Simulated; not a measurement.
Geometry optimisation: input, command and trajectory.

```yaml
crystal:
  lattice:
    - [5.09812992, 0.0, 0.0]
    - [0.0, 10.09309041, 0.0]
    - [0.0, 0.0, 5.2714405]
  atoms:
    - { symbol: Zr, position: [0.75305001, 0.38445084, 0.96589942] }
    - { symbol: Zr, position: [0.24694999, 0.88445084, 0.53410058] }
    - { symbol: Zr, position: [0.74694999, 0.61554916, 0.46589942] }
    - { symbol: Zr, position: [0.25305001, 0.11554916, 0.03410058] }
    - { symbol: Zr, position: [0.24694999, 0.61554916, 0.03410058] }
    - { symbol: Zr, position: [0.75305001, 0.11554916, 0.46589942] }
    - { symbol: Zr, position: [0.25305001, 0.38445084, 0.53410058] }
    - { symbol: Zr, position: [0.74694999, 0.88445084, 0.96589942] }
    - { symbol: O, position: [0.62780946, 0.28992049, 0.62528853] }
    - { symbol: O, position: [0.37219054, 0.78992049, 0.87471147] }
    - { symbol: O, position: [0.87219054, 0.71007951, 0.12528853] }
    - { symbol: O, position: [0.12780946, 0.21007951, 0.37471147] }
    - { symbol: O, position: [0.37219054, 0.71007951, 0.37471147] }
    - { symbol: O, position: [0.62780946, 0.21007951, 0.12528853] }
    - { symbol: O, position: [0.12780946, 0.28992049, 0.87471147] }
    - { symbol: O, position: [0.87219054, 0.78992049, 0.62528853] }
    - { symbol: O, position: [0.99745835, 0.47759205, 0.26122845] }
    - { symbol: O, position: [0.00254165, 0.97759205, 0.23877155] }
    - { symbol: O, position: [0.50254165, 0.52240795, 0.76122845] }
    - { symbol: O, position: [0.49745835, 0.02240795, 0.73877155] }
    - { symbol: O, position: [0.00254165, 0.52240795, 0.73877155] }
    - { symbol: O, position: [0.99745835, 0.02240795, 0.76122845] }
    - { symbol: O, position: [0.49745835, 0.47759205, 0.23877155] }
    - { symbol: O, position: [0.50254165, 0.97759205, 0.26122845] }
basis:
  ecutwfc: 420
kpoints:
  mp_grid: { grid: [6, 4, 4] }
hamiltonian:
  xc: pbe
scf:
  occupations: { method: gaussian, width: 0.02 }
output:
  forces: true
  stress: true
  eigenvalues: true
relax:
  adjacent_minimum: "off"
  f_tol: 0.01
  max_steps: 40
```

```bash
dft run input.yaml --threads 4 --pin off --max-ram 10240MiB --backend cpu --events-out ev --progress --plain --runs-dir out
```

Computed with an electronic-structure code, DFT PBE, scalar-relativistic, plane waves, PAW.

Of 4 frames 4 are shown, positions in Å and forces in eV/Å; the SCF threshold varies from step to step.

```xyz
24
Lattice="5.0981 0.0000 0.0000 0.0000 10.0931 0.0000 0.0000 0.0000 5.2714" Properties=species:S:1:pos:R:3:forces:R:3 pbc="T T T" step=1 free_energy_over_end_meV_per_atom=0.03
Zr    3.8391    3.8803    5.0917   -0.0244    0.0012   -0.0215
Zr    1.2590    8.9268    2.8155    0.0244    0.0012    0.0215
Zr    3.8080    6.2128    2.4560    0.0244   -0.0012   -0.0215
Zr    1.2901    1.1662    0.1798   -0.0244   -0.0012    0.0215
Zr    1.2590    6.2128    0.1798    0.0244   -0.0012    0.0215
Zr    3.8391    1.1662    2.4560   -0.0244   -0.0012   -0.0215
Zr    1.2901    3.8803    2.8155   -0.0244    0.0012    0.0215
Zr    3.8080    8.9268    5.0917    0.0244    0.0012   -0.0215
O     3.2007    2.9262    3.2962    0.0127   -0.0187   -0.0083
O     1.8975    7.9727    4.6110   -0.0127   -0.0187    0.0083
O     4.4465    7.1669    0.6605   -0.0127    0.0187   -0.0083
O     0.6516    2.1204    1.9753    0.0127    0.0187    0.0083
O     1.8975    7.1669    1.9753   -0.0127    0.0187    0.0083
O     3.2007    2.1204    0.6605    0.0127    0.0187   -0.0083
O     0.6516    2.9262    4.6110    0.0127   -0.0187    0.0083
O     4.4465    7.9727    3.2962   -0.0127   -0.0187   -0.0083
O     5.0852    4.8204    1.3771   -0.0005   -0.0185    0.0093
O     0.0130    9.8669    1.2587    0.0005   -0.0185   -0.0093
O     2.5620    5.2727    4.0128    0.0005    0.0185    0.0093
O     2.5361    0.2262    3.8944   -0.0005    0.0185   -0.0093
O     0.0130    5.2727    3.8944    0.0005    0.0185   -0.0093
O     5.0852    0.2262    4.0128   -0.0005    0.0185    0.0093
O     2.5361    4.8204    1.2587   -0.0005   -0.0185   -0.0093
O     2.5620    9.8669    1.3771    0.0005   -0.0185    0.0093
24
Lattice="5.0981 0.0000 0.0000 0.0000 10.0931 0.0000 0.0000 0.0000 5.2714" Properties=species:S:1:pos:R:3:forces:R:3 pbc="T T T" step=2 free_energy_over_end_meV_per_atom=0.02
Zr    3.8382    3.8811    5.0881   -0.0140   -0.0107    0.0032
Zr    1.2599    8.9277    2.8191    0.0140   -0.0107   -0.0032
Zr    3.8090    6.2120    2.4524    0.0140    0.0107    0.0032
Zr    1.2892    1.1654    0.1834   -0.0140    0.0107   -0.0032
Zr    1.2599    6.2120    0.1834    0.0140    0.0107   -0.0032
Zr    3.8382    1.1654    2.4524   -0.0140    0.0107    0.0032
Zr    1.2892    3.8811    2.8191   -0.0140   -0.0107   -0.0032
Zr    3.8090    8.9277    5.0881    0.0140   -0.0107    0.0032
O     3.2011    2.9250    3.2932    0.0072    0.0216    0.0175
O     1.8970    7.9716    4.6140   -0.0072    0.0216   -0.0175
O     4.4461    7.1681    0.6575   -0.0072   -0.0216    0.0175
O     0.6520    2.1215    1.9783    0.0072   -0.0216   -0.0175
O     1.8970    7.1681    1.9783   -0.0072   -0.0216   -0.0175
O     3.2011    2.1215    0.6575    0.0072   -0.0216    0.0175
O     0.6520    2.9250    4.6140    0.0072    0.0216   -0.0175
O     4.4461    7.9716    3.2932   -0.0072    0.0216    0.0175
O     5.0849    4.8164    1.3770   -0.0039    0.0201    0.0073
O     0.0132    9.8629    1.2587    0.0039    0.0201   -0.0073
O     2.5623    5.2767    4.0127    0.0039   -0.0201    0.0073
O     2.5358    0.2302    3.8944   -0.0039   -0.0201   -0.0073
O     0.0132    5.2767    3.8944    0.0039   -0.0201   -0.0073
O     5.0849    0.2302    4.0127   -0.0039   -0.0201    0.0073
O     2.5358    4.8164    1.2587   -0.0039    0.0201   -0.0073
O     2.5623    9.8629    1.3770    0.0039    0.0201    0.0073
24
Lattice="5.0981 0.0000 0.0000 0.0000 10.0931 0.0000 0.0000 0.0000 5.2714" Properties=species:S:1:pos:R:3:forces:R:3 pbc="T T T" step=3 free_energy_over_end_meV_per_atom=0.00
Zr    3.8381    3.8806    5.0893   -0.0113    0.0023   -0.0027
Zr    1.2600    8.9271    2.8178    0.0113    0.0023    0.0027
Zr    3.8091    6.2125    2.4536    0.0113   -0.0023   -0.0027
Zr    1.2890    1.1660    0.1821   -0.0113   -0.0023    0.0027
Zr    1.2600    6.2125    0.1821    0.0113   -0.0023    0.0027
Zr    3.8381    1.1660    2.4536   -0.0113   -0.0023   -0.0027
Zr    1.2890    3.8806    2.8178   -0.0113    0.0023    0.0027
Zr    3.8091    8.9271    5.0893    0.0113    0.0023   -0.0027
O     3.2013    2.9258    3.2944    0.0072    0.0025    0.0045
O     1.8969    7.9724    4.6127   -0.0072    0.0025   -0.0045
O     4.4459    7.1673    0.6587   -0.0072   -0.0025    0.0045
O     0.6522    2.1207    1.9770    0.0072   -0.0025   -0.0045
O     1.8969    7.1673    1.9770   -0.0072   -0.0025   -0.0045
O     3.2013    2.1207    0.6587    0.0072   -0.0025    0.0045
O     0.6522    2.9258    4.6127    0.0072    0.0025   -0.0045
O     4.4459    7.9724    3.2944   -0.0072    0.0025    0.0045
O     5.0848    4.8180    1.3773   -0.0007    0.0022    0.0032
O     0.0133    9.8646    1.2584    0.0007    0.0022   -0.0032
O     2.5624    5.2751    4.0130    0.0007   -0.0022    0.0032
O     2.5357    0.2285    3.8942   -0.0007   -0.0022   -0.0032
O     0.0133    5.2751    3.8942    0.0007   -0.0022   -0.0032
O     5.0848    0.2285    4.0130   -0.0007   -0.0022    0.0032
O     2.5357    4.8180    1.2584   -0.0007    0.0022   -0.0032
O     2.5624    9.8646    1.3773    0.0007    0.0022    0.0032
24
Lattice="5.0981 0.0000 0.0000 0.0000 10.0931 0.0000 0.0000 0.0000 5.2714" Properties=species:S:1:pos:R:3:forces:R:3 pbc="T T T" step=4 free_energy_over_end_meV_per_atom=0.00
Zr    3.8377    3.8809    5.0891    0.0002   -0.0035   -0.0003
Zr    1.2605    8.9274    2.8180   -0.0002   -0.0035    0.0003
Zr    3.8095    6.2122    2.4534   -0.0002    0.0035   -0.0003
Zr    1.2886    1.1657    0.1823    0.0002    0.0035    0.0003
Zr    1.2605    6.2122    0.1823   -0.0002    0.0035    0.0003
Zr    3.8377    1.1657    2.4534    0.0002    0.0035   -0.0003
Zr    1.2886    3.8809    2.8180    0.0002   -0.0035    0.0003
Zr    3.8095    8.9274    5.0891   -0.0002   -0.0035   -0.0003
O     3.2042    2.9269    3.2941   -0.0008   -0.0001    0.0004
O     1.8939    7.9734    4.6131    0.0008   -0.0001   -0.0004
O     4.4430    7.1662    0.6583    0.0008    0.0001    0.0004
O     0.6552    2.1197    1.9774   -0.0008    0.0001   -0.0004
O     1.8939    7.1662    1.9774    0.0008    0.0001   -0.0004
O     3.2042    2.1197    0.6583   -0.0008    0.0001    0.0004
O     0.6552    2.9269    4.6131   -0.0008   -0.0001   -0.0004
O     4.4430    7.9734    3.2941    0.0008   -0.0001    0.0004
O     5.0851    4.8179    1.3775   -0.0006   -0.0008   -0.0007
O     0.0130    9.8645    1.2583    0.0006   -0.0008    0.0007
O     2.5621    5.2752    4.0132    0.0006    0.0008   -0.0007
O     2.5360    0.2286    3.8940   -0.0006    0.0008    0.0007
O     0.0130    5.2752    3.8940    0.0006    0.0008    0.0007
O     5.0851    0.2286    4.0132   -0.0006    0.0008   -0.0007
O     2.5360    4.8179    1.2583   -0.0006   -0.0008    0.0007
O     2.5621    9.8645    1.3775    0.0006   -0.0008   -0.0007
```

The run took 2.2 min on 4 threads of Intel(R) Xeon(R) Processor @ 2.70GHz, with other jobs on the host, peak memory 1.6 GiB.